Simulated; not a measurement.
LaPtGe

**What was measured.** “Pressure-induced enhancement of superconductivity in a non-centrosymmetric compound LaPtGe”, 2024, arxiv:2403.14568 reports, for a powder of LaPtGe at 300 K: lattice constant a 4.265 Å; lattice constant c 15.02 Å.

Method: r²SCAN, scalar-relativistic; no spin polarisation; PAW, 500 eV, 10×10×10 k-mesh, Gaussian smearing of 0.05 eV. The datasets are the program's generated set soft_2.

```
Ge La Pt
1.0
    -2.14596    2.14596    7.51466
     2.14596   -2.14596    7.51466
     2.14596    2.14596   -7.51466
Ge La Pt
2 2 2
Direct
  0.66926 0.16926 0.50000
  0.91926 0.91926 0.00000
  0.24913 0.74913 0.50000
  0.49913 0.49913 0.00000
  0.83561 0.33561 0.50000
  0.08561 0.08561 0.00000
```

The chain of runs began from a structure of the Materials Project database, expanded in volume; all values here are this work's own. Such entries can be computed or ordered models and not known phases.

The cell above was scaled in volume, and shape and atoms were relaxed at each volume within its symmetry. Energies are counted from the cell above.

```json
{"V (Å³/atom)": "22.148", "ΔE (meV/atom)": "13.22", "P from the stress (GPa)": "4.75"}
{"V (Å³/atom)": "22.609", "ΔE (meV/atom)": "3.19", "P from the stress (GPa)": "2.25"}
{"V (Å³/atom)": "23.071", "ΔE (meV/atom)": "0.00", "P from the stress (GPa)": "0.01"}
{"V (Å³/atom)": "23.532", "ΔE (meV/atom)": "2.97", "P from the stress (GPa)": "-2.04"}
{"V (Å³/atom)": "23.994", "ΔE (meV/atom)": "11.45", "P from the stress (GPa)": "-3.85"}
{"V (Å³/atom)": "24.686", "ΔE (meV/atom)": "33.34", "P from the stress (GPa)": "-6.23"}
```

**Question.** Do the energies and the pressures agree? Compare −ΔE/ΔV between neighbouring points (1 meV/Å³ = 0.1602 GPa) with the mean of their pressures.

**Answer.** 
```
interval (Å³/atom)  −ΔE/ΔV (GPa)  mean P (GPa)
    22.15 to 22.61           3.5           3.5
    22.61 to 23.07           1.1           1.1
    23.07 to 23.53          -1.0          -1.0
    23.53 to 23.99          -2.9          -2.9
    23.99 to 24.69          -5.1          -5.0
```
They differ by 0.03 GPa at most.

**Question.** What do the two routes give for V0, B0 and B0′?

**Answer.** A third-order Birch–Murnaghan fit of the energies: V0 = 23.07 Å³/atom, B0 = 107 GPa, B0′ = 4.4. A polynomial of P in ln V, with B = −dP/d ln V at P = 0: V0 = 23.07 Å³/atom, B0 = 107 GPa, B0′ = 4.2.

B0·V0 = 106.6 GPa × 23.07 Å³ = 15.36 eV/atom sets the scale: near the minimum ΔE ≈ ½ B0 V0 x², with x = V/V0 − 1, and a pressure of 1.1 GPa squeezes the volume by about 1 %. At the ends of the curve: x = −4.0 % predicts 12.3 meV/atom and the run gives 13.2; x = +7.0 % predicts 37.6 meV/atom and the run gives 33.3. Compression costs more and expansion less than the parabola says, since the crystal stiffens as it shrinks; B0′ measures that.

**Against experiment.** Against the measured lattice constant a of LaPtGe, 4.265 Å (300 K; powder; “Pressure-induced enhancement of superconductivity in a non-centrosymmetric compound LaPtGe”, 2024, arxiv:2403.14568), the calculated 4.292 Å is off by +0.6 %. A measured lattice constant c of LaPtGe is 15.02 Å (300 K; powder; “Pressure-induced enhancement of superconductivity in a non-centrosymmetric compound LaPtGe”, 2024, arxiv:2403.14568); the calculated 15.029 Å misses it by +0.1 %. The calculation is for a static lattice, without zero-point motion or thermal expansion.

These numbers lack spin–orbit coupling. The run is a metal.

Wall time of the runs with 6 atoms in the input, where recorded: r2SCAN fixed-volume relaxation (5 runs), 1.9 to 3.1 min each; r2SCAN single point, 3.2 min. They ran on 4 threads of AMD EPYC 7R43 (Zen 3). Launch command: `dft run input.yaml --threads 4 --pin off --max-ram 7168MiB --backend cpu --events-out ev --progress --plain --runs-dir out`. The times give a sense of scale, and aren't a controlled comparison. The hosts were shared, and the program was a development build.
